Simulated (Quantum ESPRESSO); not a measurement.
# BiO (R3m) in Quantum ESPRESSO: notebook

The runs below take BiO through single point, equation of state, with PBEsol.

Program: Quantum ESPRESSO 7.5. These are calculated values, not measurements. Logs are shortened: lines on timing, memory, paths and dates and some standing lists are left out, and cuts for length are marked.

## Step 1: Starting point

Symmetry: R3m, No. 160, trigonal system. The conventional cell has a = 4.000 Å, b = 4.000 Å, c = 9.367 Å, α = 90.00°, β = 90.00°, γ = 120.00°. Bi (site symmetry 3m) is surrounded by 4 O at 2.41 to 2.44 Å. O (site symmetry 3m) has 4 Bi at 2.41 to 2.44 Å as nearest neighbours.

The cell comes from a database or a generator and needn't be the stable form of this composition.

## Step 2: Single point, PBEsol, 20.33 Å³/atom

pw.in reads:

```
&CONTROL
  calculation = 'scf'
  prefix = 'pwscf'
  outdir = './tmp'
  pseudo_dir = './pseudo'
  tstress = .true.
  disk_io = 'nowf'
/
&SYSTEM
  ibrav = 0
  nat = 2
  ntyp = 2
  ecutwfc = 84
  nbnd = 17
  occupations = 'smearing'
  smearing = 'fd'
  degauss = 0.00367493
/
&ELECTRONS
  conv_thr = 4d-10
  electron_maxstep = 120
  mixing_beta = 0.5
/
ATOMIC_SPECIES
Bi   208.9804 Bi.upf
O     15.9990 O.upf
CELL_PARAMETERS angstrom
   1.9590728313    1.1310712265    3.0585898092
  -1.9590728313    1.1310712265    3.0585898092
   0.0000000000   -2.2621424530    3.0585898092
ATOMIC_POSITIONS crystal
Bi     0.0072720000    0.0072720000    0.0072720000
O      0.2677280000    0.2677280000    0.2677280000
K_POINTS automatic
8 8 8 0 0 0
```

Potentials or basis: PseudoDojo 0.4.1 SR PBEsol standard.

Run with:

```sh
$ OMP_NUM_THREADS=1 mpirun -n 2 pw.x -nk 2 -in pw.in > pw.out
```

pw.out:

```text
This program is part of the open-source Quantum ESPRESSO suite
     for quantum simulation of materials; please cite
[... 13 lines left out ...]
     --------------------
     sticks:   dense  smooth     PW     G-vecs:    dense   smooth      PW
     Sum        1207    1207    369                28443    28443    4729

     Using Slab Decomposition

     bravais-lattice index     =            0
     lattice parameter (alat)  =       7.1890  a.u.
     unit-cell volume          =     274.4161 (a.u.)^3
     number of atoms/cell      =            2
     number of atomic types    =            2
     number of electrons       =        21.00
     number of Kohn-Sham states=           17
     kinetic-energy cutoff     =      84.0000  Ry
     charge density cutoff     =     336.0000  Ry
     scf convergence threshold =      4.0E-10
     mixing beta               =       0.5000
     number of iterations used =            8  plain     mixing
     Exchange-correlation= PBESOL
                           (   1   4  10   8   0   0   0)

     celldm(1)=   7.188976  celldm(2)=   0.000000  celldm(3)=   0.000000
     celldm(4)=   0.000000  celldm(5)=   0.000000  celldm(6)=   0.000000

     crystal axes: (cart. coord. in units of alat)
               a(1) = (   0.514971   0.297318   0.803994 )
               a(2) = (  -0.514971   0.297318   0.803994 )
               a(3) = (   0.000000  -0.594637   0.803994 )

     reciprocal axes: (cart. coord. in units 2 pi/alat)
               b(1) = (  0.970929  0.560566  0.414597 )
               b(2) = ( -0.970929  0.560566  0.414597 )
               b(3) = ( -0.000000 -1.121133  0.414597 )

     PseudoPot. # 1 for Bi read from file:
     Bi.upf
     Pseudo is Norm-conserving + core correction, Zval = 15.0
     Generated using ONCVPSP code by D. R. Hamann
     Using radial grid of 1472 points,  6 beta functions with:
                l(1) =   0
                l(2) =   0
                l(3) =   1
                l(4) =   1
                l(5) =   2
                l(6) =   2

     PseudoPot. # 2 for O  read from file:
     O.upf
     Pseudo is Norm-conserving + core correction, Zval =  6.0
     Generated using ONCVPSP code by D. R. Hamann
     Using radial grid of  936 points,  5 beta functions with:
                l(1) =   0
                l(2) =   0
                l(3) =   1
                l(4) =   1
                l(5) =   2

     atomic species   valence    mass     pseudopotential
     Bi               15.00   208.98040     Bi( 1.00)
     O                 6.00    15.99900     O ( 1.00)

      6 Sym. Ops. (no inversion) found

   Cartesian axes

     site n.     atom                  positions (alat units)
         1        Bi     tau(   1) = (   0.0000000  -0.0000000   0.0175399  )
         2        O      tau(   2) = (  -0.0000000  -0.0000000   0.6457555  )

     number of k points=    65  Fermi-Dirac smearing, width (Ry)=  0.0037
                       cart. coord. in units 2pi/alat
        k(    1) = (   0.0000000   0.0000000   0.0000000), wk =   0.0039062
        k(    2) = (  -0.0000000  -0.1401416   0.0518246), wk =   0.0234375
        k(    3) = (  -0.0000000  -0.2802831   0.1036491), wk =   0.0234375
        k(    4) = (  -0.0000000  -0.4204247   0.1554737), wk =   0.0234375
        k(    5) = (   0.0000000   0.5605663  -0.2072983), wk =   0.0117188
        k(    6) = (  -0.1213662  -0.0700708   0.1036491), wk =   0.0234375
[... 57 lines left out ...]
        k(   64) = (   0.8495631   0.3503539  -0.2072983), wk =   0.0234375
        k(   65) = (   0.0000000   0.0000000  -0.6218948), wk =   0.0039062

     Dense  grid:    28443 G-vectors     FFT dimensions: (  45,  45,  45)

     Initial potential from superposition of free atoms

     starting charge      20.9992, renormalised to      21.0000
     Starting wfcs are   13 randomized atomic wfcs +    4 random wfcs

     Self-consistent Calculation

     iteration #  1     ecut=    84.00 Ry     beta= 0.50
     Davidson diagonalization with overlap
     ethr =  1.00E-02,  avg # of iterations =  5.9

     total energy              =    -196.47605289 Ry
     estimated scf accuracy    <       0.61188380 Ry

     iteration #  2     ecut=    84.00 Ry     beta= 0.50
     Davidson diagonalization with overlap
     ethr =  2.91E-03,  avg # of iterations =  2.2

     total energy              =    -196.59828981 Ry
     estimated scf accuracy    <       0.81723500 Ry

     iteration #  3     ecut=    84.00 Ry     beta= 0.50
     Davidson diagonalization with overlap
     ethr =  2.91E-03,  avg # of iterations =  2.0
[... 43 lines left out ...]
     total energy              =    -196.73962897 Ry
     estimated scf accuracy    <          2.3E-09 Ry

     iteration # 10     ecut=    84.00 Ry     beta= 0.50
     Davidson diagonalization with overlap
     ethr =  1.10E-11,  avg # of iterations =  2.2

     total energy              =    -196.73962897 Ry
     estimated scf accuracy    <          4.7E-10 Ry

     iteration # 11     ecut=    84.00 Ry     beta= 0.50
     Davidson diagonalization with overlap
     ethr =  2.22E-12,  avg # of iterations =  1.2

     End of self-consistent calculation

          k = 0.0000 0.0000 0.0000 (  3569 PWs)   bands (ev):

   -12.8878 -12.8878 -12.8707 -12.8298 -12.8298  -9.1323   0.6240   6.2618
     6.2618   6.5290  13.1249  13.1249  13.4846  16.4783  21.0453  21.0453
    21.4728

          k =-0.0000-0.1401 0.0518 (  3579 PWs)   bands (ev):

   -12.9014 -12.8829 -12.8660 -12.8295 -12.8289  -9.0219   0.4302   6.1693
     6.2997   6.4479  12.2417  13.2757  13.5045  17.6600  20.4124  20.5081
    21.0009

          k =-0.0000-0.2803 0.1036 (  3572 PWs)   bands (ev):

   -12.9360 -12.8754 -12.8593 -12.8245 -12.8198  -8.7367  -0.0582   5.9604
     6.2280   6.3227  11.3198  13.5696  13.5889  18.1011  19.9934  20.6959
    21.3022
[... 223 lines left out ...]
          k = 0.6068 0.2102-0.3109 (  3557 PWs)   bands (ev):

   -13.0379 -12.8599 -12.8199 -12.8074 -12.7948  -7.9820  -0.8292   4.5660
     4.8355   8.3537   9.4876  13.2586  14.0515  16.1525  20.7127  23.0528
    24.5318

          k = 0.6068 0.0701-0.2591 (  3569 PWs)   bands (ev):

   -13.0148 -12.8561 -12.8362 -12.8173 -12.7969  -8.0272  -0.8358   4.2409
     5.1475   8.3951  10.3833  12.3647  13.9644  16.8973  21.3832  21.7663
    24.0559

          k = 0.6068-0.0701-0.2073 (  3568 PWs)   bands (ev):

   -12.9958 -12.8655 -12.8410 -12.8219 -12.7979  -8.1332  -0.8238   4.3774
     5.5850   7.8149  11.0442  12.3270  13.8571  17.7225  20.4821  21.4505
    23.5139

          k = 0.4855 0.2803-0.2591 (  3565 PWs)   bands (ev):

   -13.0399 -12.8606 -12.8075 -12.8066 -12.8039  -8.0365  -0.8038   4.8394
     4.8853   8.0590   9.3623  13.6483  14.2377  15.7982  20.4315  24.0029
    24.8863

          k = 0.4855 0.1401-0.2073 (  3573 PWs)   bands (ev):

   -13.0168 -12.8556 -12.8306 -12.8125 -12.8038  -8.1498  -0.7147   4.6831
     5.1965   8.0727   9.8808  13.1544  14.0188  16.5266  20.8881  22.4882
    24.6037

          k = 0.3641 0.2102-0.1555 (  3575 PWs)   bands (ev):
[... 107 lines left out ...]
          k = 0.8496 0.3504-0.2073 (  3540 PWs)   bands (ev):

   -13.0039 -12.8637 -12.8456 -12.8149 -12.7997  -8.0944  -0.5170   4.3500
     5.2919   7.4318  11.1851  12.0568  13.7308  17.9506  20.1178  21.5555
    23.5218

          k = 0.0000 0.0000-0.6219 (  3526 PWs)   bands (ev):

   -12.9967 -12.8702 -12.8702 -12.7967 -12.7967  -8.2195  -0.3772   5.5414
     5.6865   5.6865  11.3277  13.3136  13.3136  17.2945  20.7904  20.7904
    21.7626

     the Fermi energy is    10.9038 ev

!    total energy              =    -196.73962897 Ry
     estimated scf accuracy    <          3.3E-12 Ry
     smearing contrib. (-TS)   =      -0.00079581 Ry
     internal energy E=F+TS    =    -196.73883316 Ry

     The total energy is F=E-TS. E is the sum of the following terms:
     one-electron contribution =     -57.93278557 Ry
     hartree contribution      =      42.37287052 Ry
     xc contribution           =     -51.12260783 Ry
     ewald contribution        =    -130.05631029 Ry

     convergence has been achieved in  11 iterations

     Computing stress (Cartesian axis) and pressure

          total   stress  (Ry/bohr**3)                   (kbar)     P=       27.68
   0.00020080   0.00000000   0.00000000           29.54        0.00        0.00
   0.00000000   0.00020080  -0.00000000            0.00       29.54       -0.00
  -0.00000000  -0.00000000   0.00016286           -0.00       -0.00       23.96

=------------------------------------------------------------------------------=
   JOB DONE.
=------------------------------------------------------------------------------=
```

It took 41 s on 2 MPI ranks of Intel Xeon Platinum 8259CL at 2.50GHz (Skylake/Cascade Lake), shared host; peak memory 0.22 GiB.

What came out:

- Free energy: -2676.7790 eV
- Pressure: 2.8 GPa
- Band gap on the k mesh: none (metal or under the smearing width)

Caveat: spin-orbit coupling is left out, which moves the levels of the heavy elements; an odd number of electrons without spin polarisation forces a metal; a magnetic or distorted state may lie lower.

## Step 3: Single point, PBEsol, 20.76 Å³/atom

pw.in, as its differences from that of step 2:

```diff
@@ -27,5 +27,5 @@
 CELL_PARAMETERS angstrom
-   1.9590728313    1.1310712265    3.0585898092
-  -1.9590728313    1.1310712265    3.0585898092
-   0.0000000000   -2.2621424530    3.0585898092
+   1.9728695734    1.1390367793    3.0801298838
+  -1.9728695734    1.1390367793    3.0801298838
+   0.0000000000   -2.2780735586    3.0801298838
 ATOMIC_POSITIONS crystal
```

Potentials or basis: PseudoDojo 0.4.1 SR PBEsol standard.

Run with:

```sh
$ OMP_NUM_THREADS=1 mpirun -n 2 pw.x -nk 2 -in pw.in > pw.out
```

Run time: 41 s. Hardware: 2 MPI ranks of Intel Xeon Platinum 8259CL at 2.50GHz (Skylake/Cascade Lake), shared host; peak memory 0.22 GiB.

It converged, with:

| Quantity | Value |
| --- | --- |
| Free energy | -2676.7885 eV |
| Pressure | 0.8 GPa |
| Band gap on the k mesh | none (metal or under the smearing width) |

Caveat: spin-orbit coupling is left out, which moves the levels of the heavy elements; an odd number of electrons without spin polarisation forces a metal; a magnetic or distorted state may lie lower.

## Step 4: Single point, PBEsol, 21.20 Å³/atom

pw.in, as its differences from that of step 3:

```diff
@@ -27,5 +27,5 @@
 CELL_PARAMETERS angstrom
-   1.9728695734    1.1390367793    3.0801298838
-  -1.9728695734    1.1390367793    3.0801298838
-   0.0000000000   -2.2780735586    3.0801298838
+   1.9864760004    1.1468924536    3.1013728301
+  -1.9864760004    1.1468924536    3.1013728301
+   0.0000000000   -2.2937849072    3.1013728301
 ATOMIC_POSITIONS crystal
```

Run with:

```sh
$ OMP_NUM_THREADS=1 mpirun -n 2 pw.x -nk 2 -in pw.in > pw.out
```

Wall time 38 s (2 MPI ranks of Intel Xeon Platinum 8259CL at 2.50GHz (Skylake/Cascade Lake), shared host); peak memory 0.22 GiB.

It converged, with:

| Item | Value |
| --- | --- |
| Free energy | -2676.7878 eV |
| Pressure | -1.0 GPa |
| Band gap on the k mesh | none (metal or under the smearing width) |

Caveat: spin-orbit coupling is left out, which moves the levels of the heavy elements; an odd number of electrons without spin polarisation forces a metal; a magnetic or distorted state may lie lower.

## Step 5: Single point, PBEsol, 21.63 Å³/atom

pw.in, as its differences from that of step 4:

```diff
@@ -27,5 +27,5 @@
 CELL_PARAMETERS angstrom
-   1.9864760004    1.1468924536    3.1013728301
-  -1.9864760004    1.1468924536    3.1013728301
-   0.0000000000   -2.2937849072    3.1013728301
+   1.9998985427    1.1546419620    3.1223286876
+  -1.9998985427    1.1546419620    3.1223286876
+   0.0000000000   -2.3092839240    3.1223286876
 ATOMIC_POSITIONS crystal
```

Run with:

```sh
$ OMP_NUM_THREADS=1 mpirun -n 2 pw.x -nk 2 -in pw.in > pw.out
```

Run time: 34 s. Hardware: 2 MPI ranks of Intel Xeon Platinum 8259CL at 2.50GHz (Skylake/Cascade Lake), shared host; peak memory 0.22 GiB.

It converged, with:

| Item | Value |
| --- | --- |
| Free energy | -2676.7780 eV |
| Pressure | -2.6 GPa |
| Band gap on the k mesh | none (metal or under the smearing width) |

Caveat: spin-orbit coupling is left out, which moves the levels of the heavy elements; an odd number of electrons without spin polarisation forces a metal; a magnetic or distorted state may lie lower.

## Step 6: Single point, PBEsol, 22.06 Å³/atom

pw.in, as its differences from that of step 5:

```diff
@@ -27,5 +27,5 @@
 CELL_PARAMETERS angstrom
-   1.9998985427    1.1546419620    3.1223286876
-  -1.9998985427    1.1546419620    3.1223286876
-   0.0000000000   -2.3092839240    3.1223286876
+   2.0131432899    1.1622888204    3.1430069636
+  -2.0131432899    1.1622888204    3.1430069636
+   0.0000000000   -2.3245776407    3.1430069636
 ATOMIC_POSITIONS crystal
```

Potentials or basis: PseudoDojo 0.4.1 SR PBEsol standard.

Run with:

```sh
$ OMP_NUM_THREADS=1 mpirun -n 2 pw.x -nk 2 -in pw.in > pw.out
```

Run time: 49 s. Hardware: 2 MPI ranks of Intel Xeon Platinum 8259CL at 2.50GHz (Skylake/Cascade Lake), shared host; peak memory 0.22 GiB.

Results (log left out):

```yaml
Free_energy: -2676.7600 eV
Pressure: -4.1 GPa
Band_gap_on_the_k_mesh: none (metal or under the smearing width)
```

Caveat: spin-orbit coupling is left out, which moves the levels of the heavy elements; an odd number of electrons without spin polarisation forces a metal; a magnetic or distorted state may lie lower.

## Step 7: Single point, PBEsol, 22.50 Å³/atom

pw.in, as its differences from that of step 6:

```diff
@@ -27,5 +27,5 @@
 CELL_PARAMETERS angstrom
-   2.0131432899    1.1622888204    3.1430069636
-  -2.0131432899    1.1622888204    3.1430069636
-   0.0000000000   -2.3245776407    3.1430069636
+   2.0262160152    1.1698363618    3.1634166717
+  -2.0262160152    1.1698363618    3.1634166717
+   0.0000000000   -2.3396727237    3.1634166717
 ATOMIC_POSITIONS crystal
```

Run with:

```sh
$ OMP_NUM_THREADS=1 mpirun -n 2 pw.x -nk 2 -in pw.in > pw.out
```

It took 51 s on 2 MPI ranks of Intel Xeon Platinum 8259CL at 2.50GHz (Skylake/Cascade Lake), shared host; peak memory 0.22 GiB.

The run converged. Its results:

```
Free energy            : -2676.7347 eV
Pressure               : -5.3 GPa
Band gap on the k mesh : none (metal or under the smearing width)
```

Caveat: spin-orbit coupling is left out, which moves the levels of the heavy elements; an odd number of electrons without spin polarisation forces a metal; a magnetic or distorted state may lie lower.

## Step 8: Single point, PBEsol, 22.93 Å³/atom

pw.in, as its differences from that of step 7:

```diff
@@ -27,5 +27,5 @@
 CELL_PARAMETERS angstrom
-   2.0262160152    1.1698363618    3.1634166717
-  -2.0262160152    1.1698363618    3.1634166717
-   0.0000000000   -2.3396727237    3.1634166717
+   2.0391221977    1.1772877498    3.1835663657
+  -2.0391221977    1.1772877498    3.1835663657
+   0.0000000000   -2.3545754995    3.1835663657
 ATOMIC_POSITIONS crystal
```

Run with:

```sh
$ OMP_NUM_THREADS=1 mpirun -n 2 pw.x -nk 2 -in pw.in > pw.out
```

Run time: 64 s. Hardware: 2 MPI ranks of Intel Xeon Platinum 8259CL at 2.50GHz (Skylake/Cascade Lake), shared host; peak memory 0.22 GiB.

Results (log left out):

```
Free energy            : -2676.7029 eV
Pressure               : -6.5 GPa
Band gap on the k mesh : none (metal or under the smearing width)
```

Caveat: spin-orbit coupling is left out, which moves the levels of the heavy elements; an odd number of electrons without spin polarisation forces a metal; a magnetic or distorted state may lie lower.

## Step 9: Equation of state, PBEsol

Potentials or basis: PseudoDojo 0.4.1 SR PBEsol standard.

No new run: the results of the series are fitted here.

Results:

```
Equilibrium volume                        : 20.95 Å³/atom
Bulk modulus at fixed shape and positions : 87 GPa
Pressure derivative of the bulk modulus   : 4.5
```

Energy against volume, from the lowest point:
```tsv
volume (Å³/atom)	energy (meV/atom)
20.332	4.76
20.765	0.00
21.197	0.35
21.630	5.28
22.063	14.29
22.495	26.94
22.928	42.84
```

Caveat: the cell was scaled at fixed shape and fractional positions, which overstates the stiffness of a crystal with free parameters, most of all of layers and chains; spin-orbit coupling is left out, which moves the levels of the heavy elements.
